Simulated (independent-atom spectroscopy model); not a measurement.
## Ba₂Mn₂Sb₂O: photoelectron survey

Material: Ba₂Mn₂Sb₂O, density 5.556 g/cm³ (from a cell in the Crystallography Open Database). Simulated without chemical shifts from Dirac-Slater cross sections, dipole angular factors and TPP-2M paths; analyser transmission is flat. The TPP-2M gap parameter is set to 0, which shortens the paths if the solid is an insulator. At this photon energy non-dipole terms are ignored and TPP-2M is extrapolated. Listed are full shells bound by more than 14 eV, with kinetic energy above 150 eV and area above 1 % of the strongest (a doublet is listed only if both partners pass the cuts on binding and kinetic energy, and then whole if its stronger partner passes 1 %); Auger lines and the 2s levels of N, O and F are left out, and shallow levels are bands in real solids.

Conditions: photon energy 9251.7 eV, 60° between source and analyser.

```
binding energy (eV)  assignment  relative intensity
               82.3       Mn 3s                 1.6
               89.9    Ba 4d5/2                 1.7
               92.6    Ba 4d3/2                 1.3
               95.6       Sb 4p                 6.1
              153.2       Sb 4s                 3.7
              178.6    Ba 4p3/2                 6.4
              192.0    Ba 4p1/2                 3.8
              253.5       Ba 4s                 5.2
              528.2    Sb 3d5/2                 4.6
              537.5    Sb 3d3/2                 3.4
              638.7    Mn 2p3/2                 3.6
              649.9    Mn 2p1/2                 2.0
              766.4    Sb 3p3/2                19.8
              769.1       Mn 2s                10.8
              780.5    Ba 3d5/2                 8.7
              795.7    Ba 3d3/2                 6.4
              812.7    Sb 3p1/2                11.4
              940.0       Sb 3s                16.2
             1063.0    Ba 3p3/2                28.8
             1137.0    Ba 3p1/2                16.7
             1293.0       Ba 3s                20.2
             4132.0    Sb 2p3/2                82.3
             4380.0    Sb 2p1/2                46.2
             4698.0       Sb 2s                47.9
             5247.0    Ba 2p3/2               100.0
             5624.0    Ba 2p1/2                54.5
             5989.0       Ba 2s                44.2
             6539.0       Mn 1s                58.3
```

Question: How do the shares of the listed intensity compare with the atomic fractions?

Answer: Ba: 48.4 % of the intensity, 28.6 % of the atoms; Sb: 39.3 % of the intensity, 28.6 % of the atoms; Mn: 12.4 % of the intensity, 28.6 % of the atoms. Subshell cross sections and mean free paths differ from peak to peak. No peak is listed for O (not excited, outside the range or under the cut).
